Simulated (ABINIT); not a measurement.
A run of ABINIT 10.8.3 (patched build):

Contents of run.abi:

```
ndtset 7
scalecart1 3*0.9795861087
scalecart2 3*0.9864848297
scalecart3 3*0.9932883884
scalecart4 3*1.0000000000
scalecart5 3*1.0066227096
scalecart6 3*1.0131594038
scalecart7 3*1.0196128224

pp_dirpath "./"
pseudos "Rh.GGA_PBE-JTH.xml, Mn.GGA_PBE-JTH.xml"

acell 3.044 3.044 3.044 Angstrom
rprim
     1.0000000000     0.0000000000     0.0000000000
     0.0000000000     1.0000000000     0.0000000000
     0.0000000000     0.0000000000     1.0000000000
ntypat 2
znucl 45 25
natom 2
typat 1 2
xred
     0.5000000000     0.5000000000     0.5000000000
     0.0000000000     0.0000000000     0.0000000000

ecut 31.0
pawecutdg 53.0

kptopt 1
ngkpt 5 5 5
nshiftk 1
shiftk 0.0 0.0 0.0

ixc -497498
usekden 1
pawxcdev 0

nband 22
occopt 3
tsmear 0.00183747

nsppol 2
spinat
     0.0000000000     0.0000000000     0.6000000000
     0.0000000000     0.0000000000     4.0000000000

nstep 100
tolvrs 1.0e-7

iomode 3
prtwf 0
prtden 0
prteig 0
prtebands 0
prtvol 2
```

Potentials or basis: JTH PAW PBE v2.0.

Run with:

```bash
$ mpirun --bind-to none -np 4 abinit run.abi > log 2>&1
```

Hardware: 4 MPI ranks on Arm Neoverse V2 (shared host).

Problem. How long does it take, and how much memory?

Solution. It took 5.3 min on 4 MPI ranks on Arm Neoverse V2, on a shared host, peak memory 0.72 GiB a rank. Counts: scf iterations 134, mpi ranks 4, k points 10, bands 22, plane waves 1481.
